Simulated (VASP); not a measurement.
Crystal: V2O5.

```xyz
14
Lattice="3.5640 0.0000 0.0000 0.0000 11.5120 0.0000 0.0000 0.0000 4.3680" Properties=species:S:1:pos:R:3 pbc="T T T"
V     0.0000    9.7988    0.4731
V     0.0000    1.7132    0.4731
V     1.7820    4.0428    3.8949
V     1.7820    7.4692    3.8949
O     0.0000    9.8347    2.0486
O     0.0000    1.6773    2.0486
O     1.7820    4.0787    2.3194
O     1.7820    7.4333    2.3194
O     0.0000    7.8408    4.3549
O     0.0000    3.6712    4.3549
O     1.7820    2.0848    0.0131
O     1.7820    9.4272    0.0131
O     0.0000    0.0000    4.3636
O     1.7820    5.7560    0.0044
```

| Quantity | Value |
| --- | --- |
| Program | VASP 6.6.1 |
| Task | relaxation of cell and atoms |
| Functional | PBE |
| Dispersion | D3(BJ) |
| Potentials or basis | VASP PAW PBE potentials, release 64 (V_sv, O) |
| Cutoff | 600 eV |
| k mesh | 8 × 4 × 6 |
| Occupations | gaussian, width 0.03 eV |
| Spin | no spin polarisation |

At the start: pressure 3.0 GPa; volume 12.80 Å³/atom.

How do energy, volume and symmetry change on relaxing?

Over 36 steps the energy falls by 3.7 meV/atom and the volume is 12.78 Å³/atom (-0.2 %); space group Pmmn (No. 59, to 0.05 Å).

Step by step:
```
step  energy change (eV)  largest force (eV/Å)  pressure (GPa)  volume (Å³)
   1              0.0000                0.9461            2.96       179.21
   2              0.7367                3.5910           -8.43       185.41
   3             -0.0327                0.3025            0.63       180.20
   4             -0.0329                0.2492            0.77       180.13
   5             -0.0394                0.0887           -0.86       181.86
   6             -0.0411                0.0892           -0.36       181.33
   7             -0.0439                0.1208           -0.04       180.99
   8             -0.0446                0.1876            0.26       180.69
   9             -0.0456                0.1323            0.22       180.63
  10             -0.0464                0.1089            0.09       180.50
  11             -0.0469                0.0797            0.06       180.50
  12             -0.0478                0.0693           -0.02       180.50
  13             -0.0479                0.0781           -0.05       180.50
  14             -0.0483                0.0702           -0.05       180.48
  15             -0.0493                0.0565           -0.03       180.41
  16             -0.0491                0.1276           -0.03       180.27
  17             -0.0496                0.0829           -0.05       180.35
  18             -0.0499                0.0350           -0.13       180.30
  19             -0.0499                0.0368           -0.10       180.29
  20             -0.0499                0.0365           -0.14       180.30
  21             -0.0501                0.0321           -0.11       180.23
  22             -0.0503                0.0229            0.00       180.04
  23             -0.0502                0.0547            0.24       179.65
  24             -0.0504                0.0339            0.09       179.90
  25             -0.0505                0.0275            0.08       179.86
  26             -0.0508                0.0337            0.03       179.75
  27             -0.0507                0.0830           -0.07       179.52
  28             -0.0509                0.0543           -0.03       179.64
  29             -0.0510                0.0294            0.01       179.60
  30             -0.0510                0.0409            0.04       179.54
  31             -0.0511                0.0360            0.01       179.52
  32             -0.0513                0.0296           -0.08       179.46
  33             -0.0514                0.0271           -0.29       179.33
  34             -0.0514                0.0276           -0.22       179.38
  35             -0.0516                0.0205           -0.16       179.24
  36             -0.0519                0.0095           -0.02       178.86
```

Final structure:
```yaml
crystal:
  lattice:
    - [3.54973, 0.00000, 0.00000]
    - [0.00000, 11.64810, 0.00000]
    - [0.00000, 0.00000, 4.32582]
  atoms:
    - { symbol: V, position: [0.00000, 0.85233, 0.11077] }
    - { symbol: V, position: [0.00000, 0.14767, 0.11077] }
    - { symbol: V, position: [0.50000, 0.35233, 0.88923] }
    - { symbol: V, position: [0.50000, 0.64767, 0.88923] }
    - { symbol: O, position: [0.00000, 0.85524, 0.47931] }
    - { symbol: O, position: [0.00000, 0.14476, 0.47931] }
    - { symbol: O, position: [0.50000, 0.35524, 0.52069] }
    - { symbol: O, position: [0.50000, 0.64476, 0.52069] }
    - { symbol: O, position: [0.00000, 0.68128, 0.99718] }
    - { symbol: O, position: [0.00000, 0.31872, 0.99718] }
    - { symbol: O, position: [0.50000, 0.18128, 0.00282] }
    - { symbol: O, position: [0.50000, 0.81872, 0.00282] }
    - { symbol: O, position: [0.00000, 0.00000, 0.00345] }
    - { symbol: O, position: [0.50000, 0.50000, 0.99655] }
```

Time and hardware: the PBE+D3(BJ) cell relaxation behind this (14 atoms in its input) needed 46 min of wall time on 4 MPI ranks of Intel Xeon 6975P-C (Granite Rapids). Launch command: `mpirun -np 4 vasp_std > vasp.out`. The host was shared with other jobs.
